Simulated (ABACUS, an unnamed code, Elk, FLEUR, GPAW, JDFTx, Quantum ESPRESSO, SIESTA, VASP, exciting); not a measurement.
One calculation of SiC, 11 ways

```
CELL_PARAMETERS angstrom
0.00000 2.17900 2.17900
2.17900 0.00000 2.17900
2.17900 2.17900 0.00000
ATOMIC_POSITIONS crystal
Si 0.00000 0.00000 0.00000
C 0.75000 0.75000 0.75000
```

Alike in all runs: task equation of state; functional PBE; k mesh 10 × 10 × 10; occupations fermi-dirac, width 0.05 eV; no spin polarisation; no spin-orbit coupling.

| program and potentials | plane-wave cutoff (eV) | notes | equilibrium volume (Å³/atom) | bulk modulus (GPa) |
| --- | --- | --- | --- | --- |
| ABACUS, PseudoDojo NC SR 0.4.1 PBE standard, plane waves | 1116 | - | 10.50 | 211.6 |
| JDFTx, PseudoDojo-SR-PBE-0.5-standard | 1116 | - | 10.50 | 211.6 |
| FLEUR, all-electron, FLAPW | - | - | 10.50 | 212.2 |
| VASP, PBE PAW files C, Si, 520 eV | 520 | - | 10.50 | 212.2 |
| SIESTA, files PseudoDojo sr-pbe-0.4.1-standard, DZP (energy shift 0.002 Ry) | - | atomic basis | 10.65 | 213.6 |
| unnamed code, all-electron LAPW, scalar-relativistic | - | - | 10.50 | 212.2 |
| unnamed code, unnamed-code PAW (earlier soft set) | 420 | - | 10.50 | 212.9 |
| exciting, all-electron LAPW+lo, shipped species files, valence relativity iora* | - | - | 10.51 | 212.3 |
| Elk, all-electron APW+lo, large basis | - | - | 10.51 | 212.2 |
| Quantum ESPRESSO, SSSP 1.3 efficiency PBE | 748 | - | 10.51 | 212.9 |
| GPAW, GPAW PAW data sets (gpaw-data 1.2.1) | 800 | - | ? | ? |

Q: Estimate from the other rows what the run with GPAW, GPAW PAW data sets (gpaw-data 1.2.1) gave.

A: Equilibrium volume 10.57 Å³/atom; bulk modulus 211.9 GPa. The other rows, which needn't bracket it: equilibrium volume 10.50 to 10.65; bulk modulus 211.6 to 213.6.

Timing: PBE single point in Elk, 11 min on 4 threads. The hosts were shared with other jobs. The unnamed code was a development build. The version of Quantum ESPRESSO was 7.5.
